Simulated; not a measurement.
**Cs2SeCl6: reading a single point**

```yaml
crystal:
  lattice:
    - [0.00000, 5.19506, 5.19506]
    - [5.19506, 0.00000, 5.19506]
    - [5.19506, 5.19506, 0.00000]
  atoms:
    - { symbol: Se, position: [0.00000, 0.00000, 0.00000] }
    - { symbol: Cs, position: [0.25000, 0.25000, 0.25000] }
    - { symbol: Cs, position: [0.75000, 0.75000, 0.75000] }
    - { symbol: Cl, position: [0.76500, 0.23500, 0.23500] }
    - { symbol: Cl, position: [0.23500, 0.76500, 0.23500] }
    - { symbol: Cl, position: [0.23500, 0.76500, 0.76500] }
    - { symbol: Cl, position: [0.76500, 0.23500, 0.76500] }
    - { symbol: Cl, position: [0.23500, 0.23500, 0.76500] }
    - { symbol: Cl, position: [0.76500, 0.76500, 0.23500] }
```

Level: PBE, no spin polarisation; 420 eV; 5×5×5 Γ-centred mesh; gaussian occupations (width 0.0147 eV); the program, fixed geometry.

- Charges: Bader charges in e: Cs +0.87, Se +1.21, Cl -0.49. In the mean Se gives up most and Cl takes most.
- Electronic structure: The gap is 2.60 eV, indirect (the least direct gap found is 2.77 eV). A semilocal functional usually gives too small a gap.
- Forces: The largest is on Cl4 (and as large on other atoms): 0.07 eV/Å, components (-0.07, 0.00, 0.00). It makes 0° with the line to a nearest neighbour, Se1 at 2.44 Å, pointing towards it.
- Contacts: Se–Cl at 2.44 Å: least valence density 0.51 e/Å³ and ELF 0.54 there. Cs–Cl at 3.68 Å: least valence density 0.05 e/Å³ and ELF 0.03 there, a closed-shell (ionic or weak) contact. Both are smooth PAW fields, read partly inside the augmentation spheres.
- Stress: The pressure is 0.7 GPa (compression positive), so with the atoms held at these fractions the cell would first expand.

Origin: a database entry at a rescaled volume.

The run behind this (9 atoms in its input) needed 49 s of wall time on one thread (processor not recorded). The program was a development build.
